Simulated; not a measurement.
# ZrTiN2 (R-3m): further runs

One crystal, ZrTiN2, is run at these levels: LDA; tasks: single point, equation of state.

All numbers are computed with an electronic-structure code; they aren't measurements. Logs are shortened: lines on timing, memory, paths and dates and some standing lists are left out, and cuts for length are marked.

## (1) The structure

The structure is trigonal, space group R-3m (No. 166). Conventional cell: a = 3.148 Å, b = 3.148 Å, c = 15.354 Å, α = 90.00°, β = 90.00°, γ = 120.00°. Around Zr (site symmetry -3m) lie 6 N at 2.28 Å. Around Ti (site symmetry -3m) lie 6 N at 2.17 Å. Around N (site symmetry 3m) lie 3 Ti at 2.17 Å and 3 Zr at 2.28 Å.

The cell comes from a database or a generator and needn't be the stable form of this composition.

## (2) Single point, LDA, 10.32 Å³/atom (volume scaled by 0.94)

The input, input.yaml:

```yaml
crystal:
  lattice:
    - [1.5417824531, 0.8901485143, 5.0136704097]
    - [-1.5417824531, 0.8901485143, 5.0136704097]
    - [0.0, -1.7802970287, 5.0136704097]
  atoms:
    - { symbol: Zr, position: [0.5, 0.5, 0.5] }
    - { symbol: Ti, position: [0.0, 0.0, 0.0] }
    - { symbol: "N", position: [0.256326, 0.256326, 0.256326] }
    - { symbol: "N", position: [0.743674, 0.743674, 0.743674] }
kpoints:
  mp_grid: { grid: [10, 10, 10] }
scf:
  occupations: { method: fermi_dirac, width: 0.05 }
hamiltonian:
  xc: lda
  pseudopotentials: { kind: all_electron, lapw: { basis_error: 0.002 } }
output:
  forces: true
  stress: true
  eigenvalues: true
```

Potentials or basis: all-electron LAPW, scalar-relativistic.

On the command line:

```console
dft run input.yaml --threads 2 --pin off --max-ram 8192MiB --backend cpu --events-out ev --progress --plain --runs-dir out
```

Log:

```text
Warning: RAYON_NUM_THREADS=2 ignored (pool sized by the plan → 2); use --threads N
LAPW: plane waves up to 9.066 Å⁻¹, error target 2.0e-3 eV per atom; small_component_spin mean_spin; N in spheres of 0.957 Å, 7 of its electrons in bands, Dirac shells []; Ti in spheres of 1.167 Å, 18 of its electrons in bands, Dirac shells []; Zr in spheres of 1.167 Å, 30 of its electrons in bands, Dirac shells [] (how accurate: hamiltonian.pseudopotentials.lapw.basis_error, Limitations)
Engine: dft, aarch64-unknown-linux-gnu
Pseudopotentials: kind: all_electron
Pseudopotential: Zr, LAPW, valence charge 30, lapw/all_electron/scalar/gaussian/Zr, Koelling and Harmon's equation, gaussian nucleus
Pseudopotential: Ti, LAPW, valence charge 18, lapw/all_electron/scalar/gaussian/Ti, Koelling and Harmon's equation, gaussian nucleus
Pseudopotential: N, LAPW, valence charge 7, lapw/all_electron/scalar/gaussian/N, Koelling and Harmon's equation, gaussian nucleus
Functional definition: SPW92
  exchange = slater_x
  correlation = pw_c
Crystal: 4 atoms, lattice volume = 41.285 Å³
Basis set: ecut = 313.1655429417888 eV, 525 PW (Γ), FFT grids on a1−a3, a2−a3, a3, exchange–correlation at level 2
Bands: 38, of which v1, the nominal top of the filled ones, is band 31 counted from 1 (30 counted from 0)
Symmetry: 12 space group operations
Space group: R-3m (ITA 166), of the structure as read, at distance tolerance 3.5e-5 Å
k-points: 116 of 1000
Non-local potential: Zr, projectors of the file, none
Non-local potential: Ti, projectors of the file, none
Non-local potential: N, projectors of the file, none
Initial density: superposition of atomic densities (chi_scale 0.1, normalization cell, long waves kept (reshape's long-wave potential 0.07 eV rms))
Initial wavefunctions: plane waves of lowest kinetic energy (no species holds an atomic orbital)
Functional: x = slater, c = lda
iter 1 solved again at ethr=1.67e-2 eV; its pass at ethr=1.00e-1 eV (dr2=1.04e1 eV) is discarded
SCF iter   1: F=—  HF=-123977.228121 eV  |F-HF|=—  |Δ(HF+E_count)|=         —  Δρ=1.43e-1  dr2=1.04e1  ethr=1.67e-2  ⟨swp⟩=2.0  Hψ=28977  notcnv=0
preconditioner: auto → Kerker (q_TF=auto, 2.920 Å⁻¹)  [metal: Δε(μ)=0.025 eV  Ē_g=15.983 eV  σ=0.050 eV  W_gap=0.12  n_scr=22 (ndim 8)  ℏωp=28.3 eV  f_vac=0.000  D(μ)=1.11/eV (n_scr^D=2)]
SCF iter   2: F=—  HF=-123973.964907 eV  |F-HF|=—  |Δ(HF+E_count)|=    3.26e0  Δρ=5.83e-2  dr2=3.21e0  ethr=1.67e-2  ⟨swp⟩=3.0  Hψ=12468  notcnv=0
SCF iter   3: F=—  HF=-123973.128079 eV  |F-HF|=—  |Δ(HF+E_count)|=   8.37e-1  Δρ=4.38e-2  dr2=1.07e0  ethr=5.18e-3  ⟨swp⟩=2.7  Hψ=13103  notcnv=0
SCF iter   4: F=—  HF=-123972.929342 eV  |F-HF|=—  |Δ(HF+E_count)|=   1.99e-1  Δρ=2.52e-2  dr2=3.72e-1  ethr=1.73e-3  ⟨swp⟩=2.0  Hψ=13044  notcnv=0
SCF iter   5: F=—  HF=-123972.875743 eV  |F-HF|=—  |Δ(HF+E_count)|=   5.36e-2  Δρ=9.21e-3  dr2=4.53e-2  ethr=5.99e-4  ⟨swp⟩=2.0  Hψ=13765  notcnv=0
SCF iter   6: F=—  HF=-123972.861459 eV  |F-HF|=—  |Δ(HF+E_count)|=   1.43e-2  Δρ=4.20e-3  dr2=1.47e-2  ethr=7.31e-5  ⟨swp⟩=2.7  Hψ=13921  notcnv=0
SCF iter   7: F=—  HF=-123972.858803 eV  |F-HF|=—  |Δ(HF+E_count)|=   2.66e-3  Δρ=2.83e-3  dr2=6.51e-3  ethr=2.37e-5  ⟨swp⟩=2.0  Hψ=13047  notcnv=0
iter 8 solved again at ethr=6.69e-7 eV; its pass at ethr=1.05e-5 eV (dr2=4.15e-4 eV) is discarded
SCF iter   8: F=—  HF=-123972.857096 eV  |F-HF|=—  |Δ(HF+E_count)|=   1.71e-3  Δρ=7.60e-4  dr2=4.15e-4  ethr=6.69e-7  ⟨swp⟩=2.0  Hψ=22007  notcnv=0
SCF iter   9: F=—  HF=-123972.856984 eV  |F-HF|=—  |Δ(HF+E_count)|=   1.13e-4  Δρ=1.45e-4  dr2=7.12e-6  ethr=6.69e-7  ⟨swp⟩=2.0  Hψ=13047  notcnv=0
SCF iter  10: F=—  HF=-123972.856984 eV  |F-HF|=—  |Δ(HF+E_count)|=   7.53e-7  Δρ=8.08e-5  dr2=4.12e-6  ethr=1.15e-8  ⟨swp⟩=2.0  Hψ=13047  notcnv=0
SCF iter  11: F=—  HF=-123972.856984 eV  |F-HF|=—  |Δ(HF+E_count)|=   8.64e-7  Δρ=1.89e-5  dr2=1.84e-7  ethr=6.64e-9  ⟨swp⟩=2.0  Hψ=13047  notcnv=0
SCF iter  12: F=-123972.856983 eV  HF=-123972.856983 eV  |F-HF|=1.85e-9  |Δ(HF+E_count)|=   7.66e-8  Δρ=4.96e-6  dr2=9.93e-9  ethr=2.98e-10  ⟨swp⟩=2.1  Hψ=13057  notcnv=0
SCF 1 converged in 12 iterations: F = -123972.856983 eV  dr2 = 9.93e-9
SCF converged after 12 iterations
Free energy (F): -123972.856983 eV
Harris-Foulkes:  -123972.856983 eV  (|F-HF|=1.85e-9)
Internal energy: -123972.846662 eV  (E = F + TS)
E sigma→0 (E₀):  -123972.851823 eV
Entropy (-TS):   -0.010322 eV (-2.580 meV/atom)
Fermi energy:    19.109744 eV
--- Per-component energies (eV) ---
  E_band       = -7998.141596
  E_kinetic    = 127358.636152
  E_xc         = -4460.733140
  E_electrostatic = -246870.749675  (all electrons and nuclei)
  E_smearing   = -0.010322  (= −TS)
  E_closure    = 0.000000  (closes the sum)
  E_atoms      = -123931.141051  (free atoms, spherical and without spin; not in F)
  Σ components = -123972.856983   (vs F -123972.856983, Δ=0.00e0)
  Basis errors (estimates in eV, not in F): energy 5.6e-4 per atom: plane waves 5.4e-4 (3.1e-4 summed), levels above the bands 9.7e-43, relativity 9.5e-9, radial functions 2.3e-5, core shells 9.0e-7; eigenvalues (radial functions only) 3.0e-6; not estimated: angular momenta, meshes, grids; target (lapw.basis_error) 2.0e-3; muffin-tin radii N 0.957 Å, Ti 1.167 Å, Zr 1.167 Å
--- Forces (eV/Å), atoms counted from 1 ---
  atom   1  Zr     0.00000000     0.00000000     0.00000000
  atom   2  Ti    -0.00000000     0.00000000     0.00000000
  atom   3  N     -0.00000000     0.00000000    -0.06488168
  atom   4  N      0.00000000    -0.00000000     0.06488168
  max |Σ_I F_I| component: 1.39e-17 eV/Å
--- Stress (GPa, compression-positive) ---
        0.079505       0.000000      -0.000000
        0.000000       0.079505      -0.000000
       -0.000000      -0.000000       0.977982
  P = ⅓ Tr σ = 0.3790 GPa (3.790 kbar)
--- Band table (eV; the first three rows and the last of 116) ---
  k-point 0: bands = ["-419.6831", "-419.6831", "-419.6591", "-378.4633", "-354.6788", "-354.6788", "-292.0575", "-292.0575", "-292.0574", "-149.8744", "-149.8744", "-149.8717", "-149.8717", "-149.8713", "-38.0100", "-29.9904", "-14.6977", "-14.4428", "-14.4428", "-8.4287", "-7.6128", "-7.6128", "2.5227", "5.2572", "11.1316", "13.3604", "13.3604", "16.7745", "16.7745", "16.8598", "18.5510", "18.5510", "18.5799", "20.1630", "20.1630", "21.7856", "21.8646", "21.8646"]
  k-point 1: bands = ["-419.6831", "-419.6831", "-419.6591", "-378.4633", "-354.6788", "-354.6788", "-292.0575", "-292.0575", "-292.0574", "-149.8744", "-149.8744", "-149.8717", "-149.8717", "-149.8713", "-38.0052", "-29.9742", "-14.6868", "-14.4822", "-14.4512", "-8.4024", "-7.7554", "-7.6407", "2.7224", "5.0972", "11.3970", "13.4601", "13.5017", "15.7273", "16.3531", "16.3563", "18.4786", "19.0409", "19.0896", "20.4142", "20.8325", "21.6618", "21.7298", "21.8340"]
  k-point 2: bands = ["-419.6831", "-419.6831", "-419.6591", "-378.4633", "-354.6788", "-354.6788", "-292.0575", "-292.0575", "-292.0574", "-149.8744", "-149.8744", "-149.8717", "-149.8717", "-149.8713", "-37.9927", "-29.9316", "-14.6588", "-14.5839", "-14.4730", "-8.3328", "-8.1104", "-7.7131", "3.2218", "4.7545", "11.9987", "13.7090", "13.7719", "14.1556", "15.5208", "15.6832", "18.3073", "19.8609", "20.0214", "20.5553", "21.0333", "21.5865", "21.9675", "22.4906"]
  k-point 115: bands = ["-419.6831", "-419.6831", "-419.6591", "-378.4633", "-354.6788", "-354.6788", "-292.0575", "-292.0575", "-292.0574", "-149.8744", "-149.8744", "-149.8717", "-149.8717", "-149.8713", "-38.0097", "-29.9921", "-14.6695", "-14.4428", "-14.4428", "-8.5117", "-7.6137", "-7.6137", "3.7562", "3.7874", "13.4377", "13.6086", "14.4027", "14.4027", "14.7047", "14.7047", "19.4792", "19.4792", "19.7023", "19.9549", "20.5258", "20.5258", "22.8254", "22.8254"]
```

Wall time 31 s (2 threads of Arm Neoverse V2, shared host); peak memory 0.73 GiB.

What came out:

* Free energy: -123972.8570 eV
* Pressure: 0.4 GPa
* Largest force: 0.065 eV/Å
* Band gap on the k mesh: none (metal or under the smearing width)

## (3) Single point, LDA, 10.54 Å³/atom (volume scaled by 0.96)

Changes to input.yaml since step 2:

```diff
@@ -2,5 +2,5 @@
   lattice:
-    - [1.5417824531, 0.8901485143, 5.0136704097]
-    - [-1.5417824531, 0.8901485143, 5.0136704097]
-    - [0.0, -1.7802970287, 5.0136704097]
+    - [1.5526404338, 0.8964173724, 5.0489791111]
+    - [-1.5526404338, 0.8964173724, 5.0489791111]
+    - [0.0, -1.7928347448, 5.0489791111]
   atoms:
```

Potentials or basis: all-electron LAPW, scalar-relativistic.

On the command line:

```console
dft run input.yaml --threads 2 --pin off --max-ram 8192MiB --backend cpu --events-out ev --progress --plain --runs-dir out
```

It took 31 s on 2 threads of Arm Neoverse V2, shared host; peak memory 0.72 GiB.

Results (log left out):

| Property | Result |
| --- | --- |
| Free energy | -123972.8423 eV |
| Pressure | -5.6 GPa |
| Largest force | 0.121 eV/Å |
| Band gap on the k mesh | none (metal or under the smearing width) |

## (4) Single point, LDA, 10.76 Å³/atom (volume scaled by 0.98)

Changes to input.yaml since step 3:

```diff
@@ -2,5 +2,5 @@
   lattice:
-    - [1.5526404338, 0.8964173724, 5.0489791111]
-    - [-1.5526404338, 0.8964173724, 5.0489791111]
-    - [0.0, -1.7928347448, 5.0489791111]
+    - [1.5633486372, 0.9025997565, 5.0838007571]
+    - [-1.5633486372, 0.9025997565, 5.0838007571]
+    - [0.0, -1.8051995131, 5.0838007571]
   atoms:
```

On the command line:

```console
dft run input.yaml --threads 2 --pin off --max-ram 8192MiB --backend cpu --events-out ev --progress --plain --runs-dir out
```

Run time: 33 s. Hardware: 2 threads of Arm Neoverse V2, shared host; peak memory 0.73 GiB.

It converged, with:

| Item | Value |
| --- | --- |
| Free energy | -123972.7964 eV |
| Pressure | -11.0 GPa |
| Largest force | 0.172 eV/Å |
| Band gap on the k mesh | none (metal or under the smearing width) |

## (5) Single point, LDA, 10.98 Å³/atom

Changes to input.yaml since step 4:

```diff
@@ -2,5 +2,5 @@
   lattice:
-    - [1.5633486372, 0.9025997565, 5.0838007571]
-    - [-1.5633486372, 0.9025997565, 5.0838007571]
-    - [0.0, -1.8051995131, 5.0838007571]
+    - [1.5739121241, 0.9086985885, 5.1181518042]
+    - [-1.5739121241, 0.9086985885, 5.1181518042]
+    - [0.0, -1.8173971771, 5.1181518042]
   atoms:
```

On the command line:

```console
dft run input.yaml --threads 2 --pin off --max-ram 8192MiB --backend cpu --events-out ev --progress --plain --runs-dir out
```

Run time: 34 s. Hardware: 2 threads of Arm Neoverse V2, shared host; peak memory 0.73 GiB.

Results (log left out):

```yaml
Free_energy: -123972.7227 eV
Pressure: -15.8 GPa
Largest_force: 0.218 eV/Å
Band_gap_on_the_k_mesh: none (metal or under the smearing width)
```

## (6) Single point, LDA, 11.20 Å³/atom (volume scaled by 1.02)

Changes to input.yaml since step 5:

```diff
@@ -2,5 +2,5 @@
   lattice:
-    - [1.5739121241, 0.9086985885, 5.1181518042]
-    - [-1.5739121241, 0.9086985885, 5.1181518042]
-    - [0.0, -1.8173971771, 5.1181518042]
+    - [1.584335687, 0.9147166353, 5.1520478371]
+    - [-1.584335687, 0.9147166353, 5.1520478371]
+    - [0.0, -1.8294332708, 5.1520478371]
   atoms:
```

Potentials or basis: all-electron LAPW, scalar-relativistic.

On the command line:

```console
dft run input.yaml --threads 2 --pin off --max-ram 8192MiB --backend cpu --events-out ev --progress --plain --runs-dir out
```

Wall time 33 s (2 threads of Arm Neoverse V2, shared host); peak memory 0.73 GiB.

Results (log left out):

| Property | Result |
| --- | --- |
| Free energy | -123972.6241 eV |
| Pressure | -20.1 GPa |
| Largest force | 0.261 eV/Å |
| Band gap on the k mesh | none (metal or under the smearing width) |

## (7) Single point, LDA, 11.42 Å³/atom (volume scaled by 1.04)

Changes to input.yaml since step 6:

```diff
@@ -2,5 +2,5 @@
   lattice:
-    - [1.584335687, 0.9147166353, 5.1520478371]
-    - [-1.584335687, 0.9147166353, 5.1520478371]
-    - [0.0, -1.8294332708, 5.1520478371]
+    - [1.5946238693, 0.9206565202, 5.1855036306]
+    - [-1.5946238693, 0.9206565202, 5.1855036306]
+    - [0.0, -1.8413130405, 5.1855036306]
   atoms:
```

On the command line:

```console
dft run input.yaml --threads 2 --pin off --max-ram 8192MiB --backend cpu --events-out ev --progress --plain --runs-dir out
```

It took 32 s on 2 threads of Arm Neoverse V2, shared host; peak memory 0.72 GiB.

Results (log left out):

```yaml
Free_energy: -123972.5032 eV
Pressure: -23.9 GPa
Largest_force: 0.301 eV/Å
Band_gap_on_the_k_mesh: none (metal or under the smearing width)
```

## (8) Single point, LDA, 11.64 Å³/atom (volume scaled by 1.06)

Changes to input.yaml since step 7:

```diff
@@ -2,5 +2,5 @@
   lattice:
-    - [1.5946238693, 0.9206565202, 5.1855036306]
-    - [-1.5946238693, 0.9206565202, 5.1855036306]
-    - [0.0, -1.8413130405, 5.1855036306]
+    - [1.6047809831, 0.9265207326, 5.2185332067]
+    - [-1.6047809831, 0.9265207326, 5.2185332067]
+    - [0.0, -1.8530414652, 5.2185332067]
   atoms:
```

On the command line:

```console
dft run input.yaml --threads 2 --pin off --max-ram 8192MiB --backend cpu --events-out ev --progress --plain --runs-dir out
```

Wall time 32 s (2 threads of Arm Neoverse V2, shared host); peak memory 0.72 GiB.

The run converged. Its results:

* Free energy: -123972.3625 eV
* Pressure: -27.3 GPa
* Largest force: 0.337 eV/Å
* Band gap on the k mesh: none (metal or under the smearing width)

## (9) Equation of state, LDA

Potentials or basis: all-electron LAPW, scalar-relativistic.

No new run: the results of the series are fitted here.

Results:

- Equilibrium volume: 10.33 Å³/atom (rough: see the caveat)
- Bulk modulus at fixed shape and positions: 297 GPa (rough)

Energy against volume, from the lowest point:
| volume (Å³/atom) | energy (meV/atom) |
| --- | --- |
| 10.321 | 0.00 |
| 10.541 | 3.67 |
| 10.760 | 15.14 |
| 10.980 | 33.57 |
| 11.200 | 58.22 |
| 11.419 | 88.44 |
| 11.639 | 123.63 |

Caveat: the minimum lies near or beyond the end of the volumes run; the cell was scaled at fixed shape and fractional positions, which overstates the stiffness of a crystal with free parameters, most of all of layers and chains.
